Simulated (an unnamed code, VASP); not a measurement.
## Ge in VASP and in the unnamed code

Contents of INCAR:

```
PREC     = Accurate       # precision mode
ENCUT    = 520            # plane-wave cutoff, eV
EDIFF    = 1E-6           # SCF threshold, eV
ISMEAR   = -1             # smearing method
SIGMA    = 0.05           # smearing width, eV
LREAL    = F              # projectors in reciprocal space
LASPH    = T              # aspherical terms in the spheres
NELM     = 80             # most SCF steps
ALGO     = Normal         # electronic algorithm
ISIF     = 2              # what is computed and relaxed
LWAVE    = F              # write WAVECAR
LCHARG   = T              # write CHGCAR
GGA      = RP             # functional
IVDW     = 12             # dispersion correction
LELF     = T              # ELF
LVHAR    = T            
NBANDS   = 21             # bands
```

KPOINTS

```
Automatic mesh
0
Gamma
  8 8 8
```

POSCAR

```
Ge
1.0
    0.0000000000      2.7711609388      2.7711609388
    2.7711609388      0.0000000000      2.7711609388
    2.7711609388      2.7711609388      0.0000000000
Ge
2
Direct
    0.7500000000      0.7500000000      0.7500000000
    0.5000000000      0.5000000000      0.5000000000
```

The input input.yaml:

```yaml
crystal:
  lattice:
    - [0.0, 2.7711609388, 2.7711609388]
    - [2.7711609388, 0.0, 2.7711609388]
    - [2.7711609388, 2.7711609388, 0.0]
  atoms:
    - { symbol: Ge, position: [0.75, 0.75, 0.75] }
    - { symbol: Ge, position: [0.5, 0.5, 0.5] }
hamiltonian:
  xc: rpbe
  pseudopotentials: { kind: paw }
  dispersion: d3bj
kpoints:
  mp_grid: { grid: [8, 8, 8] }
scf:
  occupations: { method: fermi_dirac, width: 0.05 }
output:
  forces: true
  stress: true
  eigenvalues: true
```

Alike in both runs: task single point; functional RPBE; dispersion D3(BJ); k mesh 8 × 8 × 8; occupations fermi-dirac, width 0.05 eV; no spin polarisation.

|  | VASP | unnamed code |
| --- | --- | --- |
| version | VASP 6.6.1 | unnamed code |
| potentials or method | VASP PAW PBE potentials, release 64 (Ge_d) | unnamed-code PAW |
| plane-wave cutoff (eV) | 520 | 420 |
| valence electrons in the cell | 28 | 28 |

```csv
,VASP,unnamed code,unnamed code less VASP
gap on the k mesh at the Fermi level (eV),0.46,0.45,-0.010
least direct gap on the mesh (eV),0.73,0.71,-0.018
pressure (GPa),-0.5,-0.3,+0.16
dispersion energy (meV/atom),-1355.4,-1355.5,-0.08
```

Caveats: the PAW data sets were made with another functional, which shifts forces and pressure a little (VASP); the PAW data sets come from PBE, with cores solved anew for the run's functional, which leaves a small shift of forces and pressure (unnamed code).

How long it took:

- unnamed code: 0.65 s of wall time on 2 threads of an Arm Neoverse V2, started by `dft run input.yaml --threads 2 --pin off --max-ram 5120MiB --backend cpu --events-out ev --progress --plain --runs-dir out`.

Each time is that of a single run on a shared host, so it is rough. A run may also have computed things that aren't shown. The unnamed code was a development build.
